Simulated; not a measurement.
The system is CuO.

```
Cu O
1.0
     2.87950    0.00000    0.00000
     0.03907    2.87928    0.00000
     0.01750    0.01724    5.17634
Cu O
2 2
Direct
  0.00000 0.50000 0.00000
  0.50000 0.00000 0.50000
  0.99842 0.00167 0.74989
  0.00158 0.99833 0.25011
```

The cell comes from a database or a generator and needn't be the stable form of this composition.

Base run:

- Program: an electronic-structure code
- Functional: PBE
- Potentials or basis: PseudoDojo standard (PBE files)
- Cutoff: 1252 eV
- Density cutoff: 5007 eV
- k mesh: 9 × 9 × 5
- Occupations: fermi-dirac, width 0.05 eV
- Spin: no spin polarisation

Its results: band gap on the k mesh none (metal or under the smearing width); pressure 5.6 GPa; largest force 0.012 eV/Å.

Problem. The run is repeated on the same cell with these changes: potentials or basis from PseudoDojo standard (PBE files) to SSSP efficiency PAW; cutoff from 1252 eV to 1225 eV; density cutoff from 5007 eV to 12245 eV; valence electrons from 50 to 34. What comes out?

Solution. Band gap on the k mesh none (metal or under the smearing width); pressure 6.0 GPa; largest force 0.012 eV/Å.

Caveats: the run has no spin polarisation; semilocal functionals often make such compounds metallic where correlation or magnetic order opens a gap, which also shifts bond lengths.

Of two timed runs behind this (PBE band structure; inputs of 4 atoms), the shorter took 36 s of wall time and the longer 49 s, on 2 threads of Arm Neoverse V1. Launch command: `dft run input.yaml --threads 2 --pin off --max-ram 5632MiB --backend cpu --events-out ev --progress --plain --runs-dir out`. The hosts were shared with other jobs. The program was a development build.
